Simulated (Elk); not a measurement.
## Nd: interstitial moment and cell moment against volume per atom

All results are calculated (Elk 11.2.3 patched). All-electron APW+lo DFT of a crystal at fixed atoms; charges and moments inside the muffin-tin spheres and between them, moments signed along the start.

Cell of the first row (space group Fm-3m, No. 225):
```
Nd
1.0
      0.0000     2.4087     2.4087
      2.4087     0.0000     2.4087
      2.4087     2.4087     0.0000
Nd
1
Direct
  0.00000 0.00000 0.00000
```

Settings of every row: method all-electron APW+lo; functional PBE; relativity scalar; k mesh 12x12x12; filling fermi-dirac; smearing width 0.0544 eV; radius times cutoff 8; density cutoff 16 1/bohr; wave l max 10; potential l max 7; inner l max 3; radial mesh scale 2; empty states per atom 8; radial step 4; loop limit 120; seed field 0.5 atomic units; point nuclei yes; added local orbitals none.

Atom:
| element | start moment (sign of the seed field) | sphere radius (Å) |
| --- | --- | --- |
| Nd | 1 | 1.4817 |

Limits: a known weakness of the program can leave such a cell on a higher state; few empty states for spin; no spin-orbit coupling on heavy atoms; open f shell, the state may not be the lowest.

| row | volume per atom (Å³) | interstitial moment (bohr magneton) | cell moment (bohr magneton) | interstitial charge (electrons) |
| --- | --- | --- | --- | --- |
| 1 | 27.951 | 0.378 | 3.944 | 1.8410 |
| 2 | 28.828 | 0.406 | 4 | 1.8774 |
| 3 | 29.719 | ? | ? | ? |
| 4 | 30.611 | 0.468 | 4.114 | 1.9422 |
| 5 | 31.503 | 0.497 | 4.163 | 1.9704 |

Question: what interstitial moment and cell moment should row 3 give?

Worked fit of interstitial moment. Take t = volume per atom − 30, in Å³. The shown rows have t = -2.049, -1.172, 0.611, 1.503. Their means are -0.27675 and 0.4372 bohr magneton; the sums about the means are S_tt = 7.898 and S_ty = 0.2666, whose ratio is the slope. Least squares give interstitial moment = 0.4466 + 0.03376 × t bohr magneton. The rows lie off it by 0.001, -0.001, 0.001, 0.000. The withheld row has t = -0.281, so the fit gives 0.4466 + 0.03376 × (-0.281) = 0.437 bohr magneton.

The calculation gave 0.437 bohr magneton. The fit meets it to the printed digit.

Worked fit of cell moment. Take t = volume per atom − 30, in Å³. The shown rows have t = -2.049, -1.172, 0.611, 1.503. Their means are -0.27675 and 4.0552 bohr magneton; the sums about the means are S_tt = 7.898 and S_ty = 0.4905, whose ratio is the slope. Least squares give cell moment = 4.0724 + 0.06211 × t bohr magneton. The rows lie off it by -0.001, 0.000, 0.004, -0.003. The withheld row has t = -0.281, so the fit gives 4.0724 + 0.06211 × (-0.281) = 4.055 bohr magneton.

The calculation gave 4.057 bohr magneton. The fit lies 0.002 bohr magneton (0.91 % of the column's range) below it; its largest miss of a shown row is 0.004 bohr magneton.

The other values of row 3: interstitial charge 1.9114 electrons.

Time and hardware: 5 timed runs behind this took 64 s to 1.7 min of wall time each (median 98 s), on one thread (processor not recorded).
